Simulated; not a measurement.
Runs of the program on LaN. Symmetry: P6_3mc, No. 186, hexagonal system. Conventional cell: a = 4.136 Å, b = 4.136 Å, c = 5.923 Å, α = 90.00°, β = 90.00°, γ = 120.00°. La (site symmetry 3m) is surrounded by 4 N at 2.44 to 2.46 Å. Around N (site symmetry 3m) lie 4 La at 2.44 to 2.46 Å. The cell comes from a database or a generator and needn't be the stable form of this composition.

```csv
task,level,cutoff (eV),points for each segment of the path,gap on the mesh (eV),pressure (GPa),V0 of scaled cells (Å³/atom),B0 (GPa),largest force (eV/Å)
band structure,r2SCAN,500,14,1.45,(a),-,-,0.02
equation of state,r2SCAN,500,-,-,-,(c),(b),-
equation of state,LDA,420,-,-,-,20.93,107,-
band structure,LDA,420,14,0.99,-4.6,-,-,0.04
```

Alike in all rows: potentials or basis built-in PAW; no spin polarisation; cell as given; k mesh 8 × 8 × 5; smearing fermi-dirac 0.05 eV.

Q: Fill in the values left out.

A: (a) 0.2; (b) 98; (c) 21.98.

Caveats: the magnetic or orbital state may not be the lowest (some runs); spin-orbit coupling is left out, which moves the levels of the heavy elements (some runs); the PAW data sets come from PBE, with cores solved anew for the run's functional, which leaves a small shift of forces and pressure (some runs); the cell was scaled at fixed shape and fractional positions, which overstates the stiffness of a crystal with free parameters, most of all of layers and chains (some runs); the PAW data sets were made with another functional, which shifts forces and pressure a little (some runs).

A k mesh can miss the band edges, and the runs leave out spin-orbit coupling on La.

Wall time of the runs with 4 atoms in the input: LDA band structure, 17 s; r2SCAN band structure, 26 s; LDA equation of state, 29 s; r2SCAN equation of state, 66 s. They ran on 2 threads of Arm Neoverse V1. Each time covers all that its run computed. The hosts were shared, and the program was a development build.
